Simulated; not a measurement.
Structure relaxation of CsI₄

Theory: DFT PBE, scalar-relativistic, plane waves, PAW.

The start is a database structure of CsI₄, space group P2_1/c (No. 14).

The final relaxation ran on this input, with the default PAW datasets:

```yaml
crystal:
  lattice:
    - [10.6823587621, 0.0, 0.1588248384]
    - [0.0, 9.2013451504, 0.0]
    - [-4.6139614592, 0.0, 10.7657963932]
  atoms:
    - { symbol: Cs, position: [0.2681529776, 0.1204409247, 0.1952367427] }
    - { symbol: Cs, position: [0.7318470224, 0.6204409247, 0.3047632573] }
    - { symbol: Cs, position: [0.2681529776, 0.3795590753, 0.6952367427] }
    - { symbol: Cs, position: [0.7318470224, 0.8795590753, 0.8047632573] }
    - { symbol: I, position: [0.6579822772, 0.0314459505, 0.4451669696] }
    - { symbol: I, position: [0.4567970509, 0.6424117257, 0.5133222447] }
    - { symbol: I, position: [0.13170971, 0.7979654961, 0.6106906699] }
    - { symbol: I, position: [0.3420177228, 0.5314459505, 0.0548330304] }
    - { symbol: I, position: [0.0593746205, 0.1152910175, 0.8339136308] }
    - { symbol: I, position: [0.9406253795, 0.8847089825, 0.1660863692] }
    - { symbol: I, position: [0.3420177228, 0.9685540495, 0.5548330304] }
    - { symbol: I, position: [0.13170971, 0.7020345039, 0.1106906699] }
    - { symbol: I, position: [0.9406253795, 0.6152910175, 0.6660863692] }
    - { symbol: I, position: [0.5432029491, 0.1424117257, 0.9866777553] }
    - { symbol: I, position: [0.6579822772, 0.4685540495, 0.9451669696] }
    - { symbol: I, position: [0.5432029491, 0.3575882743, 0.4866777553] }
    - { symbol: I, position: [0.4567970509, 0.8575882743, 0.0133222447] }
    - { symbol: I, position: [0.86829029, 0.2979654961, 0.8893093301] }
    - { symbol: I, position: [0.86829029, 0.2020345039, 0.3893093301] }
    - { symbol: I, position: [0.0593746205, 0.3847089825, 0.3339136308] }
basis:
  ecutwfc: 420
kpoints:
  mp_grid: { grid: [4, 4, 4] }
hamiltonian:
  xc: pbe
scf:
  occupations: { method: gaussian, width: 0.02 }
output:
  forces: true
  stress: true
  eigenvalues: true
  write_density: true
  write_potential: true
  elf: true
  volumetric_format: npy
relax:
  adjacent_minimum: "off"
  f_tol: 0.01
  max_steps: 80
  cell: { stress_tol: 0.05 }
```

Launched as:

```bash
dft run input.yaml --threads 4 --pin off --max-ram 10240MiB --backend cpu --events-out ev --progress --plain --runs-dir out
```

The run took 6 min on 4 threads of Intel(R) Xeon(R) Platinum 8259CL CPU @ 2.50GHz (Skylake/Cascade Lake), with other jobs on the host, peak memory 6.2 GiB.

The program printed at the end:

```
SCF converged after 5 iterations
Free energy (F): -142903.309911 eV
Harris-Foulkes:  -142903.309911 eV  (|F-HF|=5.82e-11)
Internal energy: -142903.309911 eV  (E = F + TS)
E sigma→0 (E₀):  -142903.309911 eV
Fermi energy:    3.661546 eV
--- Per-component energies (eV) ---
  E_band       = -7012.899494
  E_kinetic    = 3580.869984
  E_local      = -39260.792622  (includes V_loc(G=0)·N_el)
  E_nonlocal   = -1344.008702
  E_hartree    = 19643.090907
  E_xc         = -2741.749526
  E_vxc        = -2555.745532  (∫ρ·V_xc dr)
  E_paw        = -97310.550579  (= ΣΔE_a)
  E_vpaw       = -6719.404224  (= ΣTr[D̂ρ^β])
  E_aug_tail   = -0.000146  (compensation charges beyond the density's cutoff)
  E_ewald      = -25470.169227
  E_smearing   =  0.000000  (= −TS)
  E_closure    = 0.000000  (closes the sum)
  Σ components = -142903.309911   (vs F -142903.309911, Δ=0.00e0)
--- Forces (eV/Å), atoms counted from 1 ---
  atom   1  Cs     0.00102409     0.00099925     0.00016654
  atom   2  Cs    -0.00102409     0.00099925    -0.00016654
  atom   3  Cs     0.00102409    -0.00099925     0.00016654
  atom   4  Cs    -0.00102409    -0.00099925    -0.00016654
  atom   5  I     -0.00477183    -0.00158451     0.00065536
  atom   6  I     -0.00492498     0.00570093     0.00138614
  atom   7  I     -0.00652242    -0.00623029    -0.00004660
  atom   8  I      0.00477183    -0.00158451    -0.00065536
  atom   9  I     -0.00350782     0.00254405     0.00063404
  atom  10  I      0.00350782    -0.00254405    -0.00063404
  atom  11  I      0.00477183     0.00158451    -0.00065536
  atom  12  I     -0.00652242     0.00623029    -0.00004660
  atom  13  I      0.00350782     0.00254405    -0.00063404
  atom  14  I      0.00492498     0.00570093    -0.00138614
  atom  15  I     -0.00477183     0.00158451     0.00065536
  atom  16  I      0.00492498    -0.00570093    -0.00138614
  atom  17  I     -0.00492498    -0.00570093     0.00138614
  atom  18  I      0.00652242    -0.00623029     0.00004660
  atom  19  I      0.00652242     0.00623029     0.00004660
  atom  20  I     -0.00350782    -0.00254405     0.00063404
  max |Σ_I F_I| component: 8.67e-19 eV/Å
--- Stress (GPa, compression-positive) ---
        0.012775       0.000000       0.003777
        0.000000      -0.010093       0.000000
        0.003777       0.000000      -0.007326
  P = ⅓ Tr σ = -0.0015 GPa (-0.015 kbar)
--- Relaxed structure (1 steps of the walk, 1 accepted, 1 SCFs on fresh bases) ---
  F+E_penalty+E_count = -142903.30991145 eV   max|allowed force component| = 6.522e-3 eV/Å   (the final SCF, on the basis selected at the relaxed cell)
  cell:  # Å, volume = 1064.9353 Å³
    - [10.682359, 0.0, 0.158825]
    - [0.0, 9.201345, 0.0]
    - [-4.613961, 0.0, 10.765796]
  atoms:
    - { symbol: Cs, position: [0.268153, 0.120441, 0.195237] }
    - { symbol: Cs, position: [0.731847, 0.620441, 0.304763] }
    - { symbol: Cs, position: [0.268153, 0.379559, 0.695237] }
    - { symbol: Cs, position: [0.731847, 0.879559, 0.804763] }
    - { symbol: I, position: [0.657982, 0.031446, 0.445167] }
    - { symbol: I, position: [0.456797, 0.642412, 0.513322] }
    - { symbol: I, position: [0.131710, 0.797965, 0.610691] }
    - { symbol: I, position: [0.342018, 0.531446, 0.054833] }
    - { symbol: I, position: [0.059375, 0.115291, 0.833914] }
    - { symbol: I, position: [0.940625, 0.884709, 0.166086] }
    - { symbol: I, position: [0.342018, 0.968554, 0.554833] }
    - { symbol: I, position: [0.13170971, 0.702035, 0.110691] }
    - { symbol: I, position: [0.940625, 0.615291, 0.666086] }
    - { symbol: I, position: [0.543203, 0.142412, 0.986678] }
    - { symbol: I, position: [0.657982, 0.468554, 0.945167] }
    - { symbol: I, position: [0.543203, 0.357588, 0.486678] }
    - { symbol: I, position: [0.456797, 0.857588, 0.013322] }
    - { symbol: I, position: [0.868290, 0.297965, 0.889309] }
    - { symbol: I, position: [0.868290, 0.202035, 0.389309] }
    - { symbol: I, position: [0.059375, 0.384709, 0.333914] }
```

Total energies depend on the potentials used, so only differences within one code and one set of settings carry meaning.

The result has space group P2_1/c (No. 14). Around Cs lie 11 I at 3.96–4.70 Å; I on Wyckoff site e (4 atoms of the primitive cell) has 1 I at 3.01 Å and 1 I at 3.35 Å; around I on Wyckoff site e (4 atoms of the primitive cell) lie 1 I at 2.83 Å and 1 I at 3.35 Å; I on Wyckoff site e (4 atoms of the primitive cell) has 2 I at 2.90–3.01 Å.

Against the elements it lies at -0.686 eV/atom. The zero of energy is the elements' standard structures at the same level; no fitted shifts are applied.

Spin–orbit coupling is left out.

Symmetry constrained the relaxation, so the result can be a saddle point.